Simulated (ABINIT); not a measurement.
TaN:

```xyz
2
Lattice="0.0000 2.2113 2.2113 2.2113 0.0000 2.2113 2.2113 2.2113 0.0000" Properties=species:S:1:pos:R:3 pbc="T T T"
Ta    2.2113    2.2113    2.2113
N     0.0000    0.0000    0.0000
```

The cell comes from a database or a generator and needn't be the stable form of this composition.

Base run:

```yaml
Program: ABINIT 10.8.3 (patched build)
Functional: revPBE
Potentials_or_basis: JTH PAW PBE v2.0
Cutoff: 844 eV
k_mesh: 10 × 10 × 10
Occupations: fermi-dirac, width 0.05 eV
Spin: no spin polarisation
```

Its results: band gap on the k mesh none (metal or under the smearing width); pressure 1.7 GPa.

Q: The run is repeated on the same cell with these changes: functional from revPBE to LDA. What comes out?

A: Band gap on the k mesh none (metal or under the smearing width); pressure -16.8 GPa.

LDA binds more tightly than revPBE, so the same cell stands under less pressure.

Caveats: the PAW data sets were made with another functional, which shifts forces and pressure a little.

Wall times with 2 atoms in the input: revPBE single point, 37 s; LDA single point, 45 s. They ran on one thread of Arm Neoverse V2. Launch command: `abinit run.abi > log 2>&1`. This isn't a like-for-like benchmark. The hosts were shared with other jobs.
